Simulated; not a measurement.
## A plane-wave run on SbI3

input.yaml

```yaml
crystal:
  lattice:
    - [3.780225, 6.547542, 0.0]
    - [-3.780225, 6.547542, 0.0]
    - [0.0, -4.365028, 7.041599]
  atoms:
    - { symbol: Sb, position: [0.182, 0.182, 0.546] }
    - { symbol: Sb, position: [0.818, 0.818, 0.454] }
    - { symbol: I, position: [0.422, 0.0785, 0.2415] }
    - { symbol: I, position: [0.741, 0.422, 0.2415] }
    - { symbol: I, position: [0.0785, 0.741, 0.2415] }
    - { symbol: I, position: [0.578, 0.9215, 0.7585] }
    - { symbol: I, position: [0.259, 0.578, 0.7585] }
    - { symbol: I, position: [0.9215, 0.259, 0.7585] }
  symmetry: { tolerance: 0.0003 }
kpoints:
  mp_grid: { grid: [4, 4, 4], shift: [0, 0, 0] }
magnetization:
  spin_polarized: false
scf:
  occupations: { method: fermi_dirac }
hamiltonian:
  pseudopotentials: { kind: paw }
  xc: { exchange: pbe, correlation: pbe, exx: { coeff: 0.313 } }
basis:
  ecutwfc: 420
  fft_grid_basis: typed
output:
  forces: true
  stress: true
  eigenvalues: true
  bader: true
  populations: true
  elf: true
  write_potential: true
  volumetric_format: npy
  dos:
    e_range: [-12, 8]
    de: 0.05
    projected: { site_lists: { I: [I], Sb: [Sb] } }
```

Command:

```sh
dft run input.yaml --threads 2 --pin off --max-ram 5632MiB --backend cpu --events-out ev --progress --plain --runs-dir out
```

Parts of the output:

```
SCF iter   1: F=—  Δρ=7.48e-4  dr2=1.68e-3
SCF iter   2: F=—  Δρ=3.91e-4  dr2=4.08e-4  defer=9
SCF iter   3: F=-58049.1497 eV  Δρ=2.04e-4  dr2=1.28e-4  defer=4
SCF iter   1: F=—  Δρ=3.89e-3  dr2=1.52e-1
SCF iter   2: F=—  Δρ=2.15e-3  dr2=6.27e-2
SCF iter   3: F=—  Δρ=9.57e-4  dr2=1.50e-2
SCF iter   4: F=—  Δρ=9.82e-4  dr2=5.14e-3
SCF iter   5: F=—  Δρ=2.29e-4  dr2=6.72e-4  defer=3
SCF iter   6: F=—  Δρ=2.05e-4  dr2=1.91e-4
SCF iter   7: F=—  Δρ=2.10e-5  dr2=4.82e-5
SCF iter   8: F=-58085.8880 eV  Δρ=5.48e-5  dr2=1.75e-5
hybrid outer 1: dexx = +7.333e-2 eV, tail = 4.39e-4 eV
SCF iter   1: F=—  Δρ=6.07e-5  dr2=1.88e-5
SCF iter   2: F=—  Δρ=4.18e-5  dr2=6.10e-6  defer=4
SCF iter   3: F=—  Δρ=1.80e-5  dr2=8.57e-7  defer=11
SCF iter   4: F=—  Δρ=4.17e-6  dr2=9.76e-8  defer=10
SCF iter   5: F=—  Δρ=1.65e-6  dr2=1.16e-8  defer=8
SCF iter   6: F=-58085.8863 eV  Δρ=5.31e-7  dr2=6.74e-10  defer=18
hybrid outer 2: dexx = +1.526e-5 eV, tail = 3.26e-7 eV, Δε = 4.70e-3 eV (about 2.09e-4 eV left of the loop's levels), ΔF = 1.18e-2 eV/Å (tail 2.22e-3)
SCF iter   1: F=—  Δρ=1.88e-6  dr2=7.85e-9
SCF iter   2: F=-58085.8863 eV  Δρ=1.05e-6  dr2=2.65e-9  defer=13
hybrid outer 3: dexx = +1.118e-8 eV, tail = 6.12e-9 eV, Δε = 6.56e-5 eV (about 1.72e-5 eV left of the loop's levels), ΔF = 6.39e-4 eV/Å (tail 2.48e-4)
Free energy (F): -58085.8863 eV
Frozen-core exchange: fock
Harris-Foulkes:  -58085.8863 eV  (|F-HF|=1.27e-9)
Internal energy: -58085.8863 eV  (E = F + TS)
E sigma→0 (E₀):  -58085.8863 eV
Entropy (-TS):    0.0000 eV (-0.000 meV/atom)
Fermi energy:    5.2092 eV
--- Per-component energies (eV) ---
  E_band       = -3303.6510
  E_kinetic    = 1534.5859
  E_local      = -16776.7775  (includes V_loc(G=0)·N_el)
  E_nonlocal   = 170.5863
  E_hartree    = 8310.6919
  E_xc         = -743.0061
  E_vxc        = -685.7896  (∫ρ·V_xc dr)
  E_exx        = -545.3589  (= α·E_x^exact, valence–valence)
  E_paw        = -37829.5135  (= ΣΔE_a)
  E_vpaw       = -3076.9202  (= ΣTr[D̂ρ^β])
  E_aug_tail   =  0.0000  (compensation charges beyond the density's cutoff)
  E_ewald      = -12204.5891
  E_core_change = -2.5052  (= ΣΔE_core)
  E_smearing   =  0.0000  (= −TS)
--- Stress (GPa, compression-positive) ---
       -1.1347       0.0000       0.0000
        0.0000      -1.1347       0.0000
        0.0000       0.0000      -0.7246
  P = ⅓ Tr σ = -0.9980 GPa (-9.980 kbar)
--- Löwdin populations: 8 sites ---
  site symbol       q [e]
     0     Sb     14.3085
     1     Sb     14.3085
     2      I     17.1767
     3      I     17.1767
     4      I     17.1767
     5      I     17.1767
     6      I     17.1767
     7      I     17.1767
  spilling = 0.0024 (of n_electrons = 132.0000)
```

Origin: a database entry at a rescaled volume. Caveats: the exchange threshold is loose for a stress; the SCF threshold is loose for a stress.

(1) How long did it run, and on what?

Results:

(1) It took 11 min on 2 threads of Intel(R) Xeon(R) 6975P-C (Granite Rapids), on a shared host, peak memory 4.6 GiB, starting from the program's own first density.
